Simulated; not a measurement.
**NaCl (Fm-3m) under pressure**

```
CELL_PARAMETERS angstrom
2.80398 2.80398 0.00000
-2.80398 2.80398 0.00000
0.00000 2.80398 2.80398
ATOMIC_POSITIONS crystal
Na 0.00000 0.00000 0.00000
Cl 0.50000 0.50000 0.00000
```

This is the zero-pressure cell under r²SCAN. Cell and atoms are relaxed by PAW (default files of the program, cutoff 500 eV, stress met within about 0.05 GPa) at each pressure, in this structure whether or not another phase would take over; P is the pressure reached, less that of this cell. Levels come from r²SCAN, PAW on the program's default frozen-core files (fitted under PBE), scalar-relativistic; k mesh 8×8×8, fixed occupations, cutoff 500 eV. Conduction levels are in eV over the valence top (at Γ), at fixed fractional wave vectors. Zone-centre phonons come from finite displacements by PAW, without the LO-TO term.

| P (GPa) | V/V₀ | Γ | L | T1u TO (cm⁻¹) |
| --- | --- | --- | --- | --- |
| -1.99 | 1.0932 | 5.615 | 7.784 | 136.4 |
| 0.00 | 1.0000 | 5.970 | 7.953 | 173.7 |
| 2.04 | ? | ? | ? | ? |
| 3.99 | 0.8943 | 6.485 | 8.148 | 223.0 |
| 6.99 | 0.8434 | 6.792 | 8.241 | 250.5 |
| 9.99 | 0.8045 | 7.059 | 8.309 | 273.7 |
| 14.98 | 0.7550 | 7.447 | 8.392 | 306.4 |

Q: Fit the third-order Birch-Murnaghan equation to the rows shown.

A: With f = [(V₀/V)^(2/3) − 1]/2, the normalised pressure F = P/[3f(1 + 2f)^(5/2)] is 26.6 GPa at f = -0.0288, 28.6 GPa at f = 0.0387, 29.2 GPa at f = 0.0601, 29.7 GPa at f = 0.0780, 30.3 GPa at f = 0.1030. The line F = B₀[1 + (3/2)(B′ − 4)f] gives B₀ = 27.5 GPa and B′ = 4.7.

Q: What are the volume deformation potentials and pressure coefficients of these levels at zero pressure?

A: 

| level | dE/dlnV (eV) | dE/dP = −(dE/dlnV)/B₀ (meV/GPa) | mean slope up to 4.0 GPa (meV/GPa) |
| --- | --- | --- | --- |
| Γ | -4.24 | 154.5 | 129.1 |
| L | -1.84 | 67.0 | 48.8 |

dE/dlnV is the slope of a cubic fit in ln V at V₀. The last column is read from two rows and shows how the slope bends with pressure. A level that another band crosses inside the range is left out of the tables.

Q: What mode Grüneisen parameters follow?

A: γ = −d ln ω/d ln V at V₀ from a quadratic fit in ln V: T1u 2.47.

Q: What belongs in the row at 2.04 GPa?

A: The fits give V/V₀ = 0.9380 and Γ = 6.254 eV. Computed: V/V₀ = 0.9381, Γ = 6.254, L = 8.068, T1u TO (cm⁻¹) = 201.4.

Caveats: no other phase was computed; many crystals of this kind change structure within this range, and rows or crossings beyond such a change describe a metastable lattice; frozen-core PAW files fitted under PBE, their cores solved anew for the functional of the run; semilocal gaps are low, and the spacing of valleys can be off by tenths of an eV; levels are read at fixed fractional k, so an edge that moves off these points is missed.

Run times: 20 timed runs behind this needed 2.6 to 46 s of wall time each (median 9.9 s), on one thread of Intel Xeon Platinum 8375C (Ice Lake). For example: r2SCAN relaxation (6 runs, 2 atoms), 6.6 to 13 s each; r2SCAN phonon run (7 runs), 34 to 46 s each. Launch command: `dft run input.yaml --threads 1 --pin off --max-ram 3072MiB --backend cpu --events-out ev --progress --plain --runs-dir out`. This isn't a like-for-like benchmark. The hosts were shared, and the program was a development build.
